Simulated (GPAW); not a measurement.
# TmSb: single point with r2SCAN

TmSb:

```
Tm Sb
1.0
     0.00000    3.05270    3.05270
     3.05270    0.00000    3.05270
     3.05270    3.05270    0.00000
Tm Sb
1 1
Cartesian
  3.0527 3.0527 3.0527
  0.0000 0.0000 0.0000
```

```yaml
Program: GPAW 26.7.0
Task: single point
Functional: r2SCAN
Potentials_or_basis: GPAW PAW data sets (gpaw-data 1.2.1)
Cutoff: 600 eV
Basis: pw
k_mesh: 6 × 6 × 6
Occupations: fermi-dirac, width 0.05 eV
Spin: collinear spin, ferromagnetic start
Starting_moments: "[3.0, 0.0] μB"
```

```
Pressure               : 3.2 GPa
Band gap on the k mesh : none (metal or under the smearing width)
Net moment             : 1.65 μB per cell
Site moments           : Tm +1.50; Sb +0.04 μB
```

Levels at points of the mesh, in eV from the Fermi level:
Spin up:
| k point | band 17 | band 18 | band 19 | band 20 | band 21 | band 22 | band 23 | band 24 |
| --- | --- | --- | --- | --- | --- | --- | --- | --- |
| (0.00, 0.00, 0.00) | -1.40 | 1.50 | 1.50 | 1.50 | 2.74 | 2.74 | 2.74 | 3.48 |
| (0.50, 0.50, 0.00) | -1.61 | -1.36 | -0.11 | -0.11 | 0.85 | 3.65 | 4.57 | 6.15 |
| (0.50, 0.50, 0.50) | -1.58 | -1.37 | -1.08 | -1.08 | 4.68 | 5.15 | 5.20 | 5.20 |
Spin down:
```csv
k point,band 14,band 15,band 16,band 17,band 18,band 19,band 20,band 21,band 22,band 23
"(0.00, 0.00, 0.00)",-0.35,-0.12,-0.12,-0.12,1.82,1.82,1.82,2.84,2.84,2.84
"(0.50, 0.50, 0.00)",-0.36,-0.16,-0.10,-0.10,-0.06,0.47,0.47,0.93,3.82,4.81
"(0.50, 0.50, 0.50)",-0.38,-0.17,-0.17,-0.12,-0.06,-0.05,-0.05,4.80,5.28,5.34
```

It took 3.4 min on 1 thread of Arm Neoverse V2, with other jobs on the host, peak memory 1.1 GiB.

Caveat: the cutoff is short for stress and forces, so pressures can be off by a GPa or more; one-centre terms of the f shell are cut off; the magnetic or orbital state may not be the lowest; the PAW data sets were made with another functional, which shifts forces and pressure a little; spin-orbit coupling is left out, which moves the levels of the heavy elements; without U or exact exchange the f levels are misplaced, which can close gaps and shift moments and volumes. The state reached can hang on the start; a lower one may exist.
